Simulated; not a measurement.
Crystal: TiSeS.

```
Se Ti S
1.0
     3.48827    0.00000    0.00000
    -1.74413    3.02093    0.00000
     0.00000    0.00000    6.18189
Se Ti S
1 1 1
Direct
  0.66667 0.33333 0.24321
  0.33333 0.66667 0.98598
  0.00000 0.00000 0.77081
```

The cell comes from a database or a generator and needn't be the stable form of this composition.

Program: an electronic-structure code. Alike in all runs: level PBEsol; cell as given; basis error allowed 0.002 eV/atom; the mesh is coarse, so values aren't converged. Hardware: 2 threads of Arm Neoverse V2 (shared host).

Problem. Order these runs on this cell by their wall time, lowest first.
A. task single point; potentials or basis all-electron LAPW, scalar-relativistic; spin off; k mesh 5 × 5 × 3; cutoff (eV) 245; smearing fermi-dirac 0.03 eV
B. task band structure; potentials or basis all-electron LAPW, relativistic spinors; spin SOC, no magnetisation; k mesh 7 × 7 × 4; cutoff (eV) 248; smearing fermi-dirac 0.05 eV
C. task band structure; potentials or basis all-electron LAPW, scalar-relativistic; spin off; k mesh 7 × 7 × 4; cutoff (eV) 245; smearing fermi-dirac 0.05 eV

Solution. A (5.1 s), C (12 s), B (92 s).

Caveats: some runs use coarse meshes; the k mesh is thin for a metal, which can move the energy by tens of meV per atom.

Not every run made on this cell is shown here.
